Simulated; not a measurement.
## Si: S on a Si site

Level of theory: DFT HSE06, scalar-relativistic, plane waves, PAW. Run with 420 eV cutoff, 2×2×2 k-mesh, Gaussian smearing of 0.01 eV, no spin polarisation.

Host crystal, relaxed:

```
CELL_PARAMETERS angstrom
0.00000 2.72020 2.72020
2.72020 0.00000 2.72020
2.72020 2.72020 0.00000
ATOMIC_POSITIONS crystal
Si 0.75000 0.75000 0.75000
Si 0.50000 0.50000 0.50000
```

Supercell of 16 atoms, rows in host cell vectors: 0 -2 2; 0 0 2; -2 0 2. Atoms relax at the host's cell from a start displaced at random by 0.06 Å near the defect, so other minima may exist. The cell is small, so energies carry finite-size errors of tenths of an eV. The host's Kohn–Sham gap is 1.18 eV.

Defect: S on a Si site set at (0.750, 0.750, 0.750) of the host cell. Before relaxation its nearest neighbours are 4 Si at 2.36 Å.

```json
{"charge": "0", "moment (μB)": "0.00", "largest move (Å)": "0.14", "atoms near the site": "2 Si at 2.45 Å, 1 Si at 2.46 Å, 1 Si at 2.50 Å"}
```

Cost: 2 runs of about 30 core-minutes in all, on AMD EPYC (Zen 3) (shared hosts).